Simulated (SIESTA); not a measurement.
Crystal: Ru.

```xyz
2
Lattice="2.7058 0.0000 0.0000 -1.3529 2.3433 0.0000 0.0000 0.0000 4.2819" Properties=species:S:1:pos:R:3 pbc="T T T"
Ru    1.3529    0.7811    3.2114
Ru    0.0000    1.5622    1.0705
```

Base run:

| Property | Result |
| --- | --- |
| Program | SIESTA 5.4.2 |
| Functional | vdW-DF2 |
| Potentials or basis | PseudoDojo 0.4 standard (PBE files) |
| Basis | DZP (energy shift 0.002 Ry) |
| Grid cutoff | 800 Ry |
| Energy shift | 0.002 Ry |
| k mesh | 11 × 11 × 6 |
| Occupations | fermi-dirac, width 0.05 eV |
| Spin | no spin polarisation |

Its results: band gap on the k mesh none (metal or under the smearing width); pressure 29.7 GPa.

Question: The run is repeated on the same cell with these changes: functional from vdW-DF2 to BLYP. What comes out?

Answer: Band gap on the k mesh none (metal or under the smearing width); pressure 20.2 GPa.

Caveats: semicore shells carry a single zeta, which can move pressures by several GPa and volumes by a few percent; the potentials were made for another functional, which shifts forces and pressure; the basis of atomic orbitals isn't converged, which shifts pressures, moduli and gaps; the pressure on the cell as given is tens of GPa (some runs); so large a pressure means that the cell lies far from this level's equilibrium, or that cutoff or potentials fall short (some runs).

Wall time of the runs with 2 atoms in the input: BLYP band structure, 77 s; vdW-DF2 band structure, 96 s. They ran on one thread of Arm Neoverse V1. This isn't a like-for-like benchmark. The hosts were shared, so the times are rough.
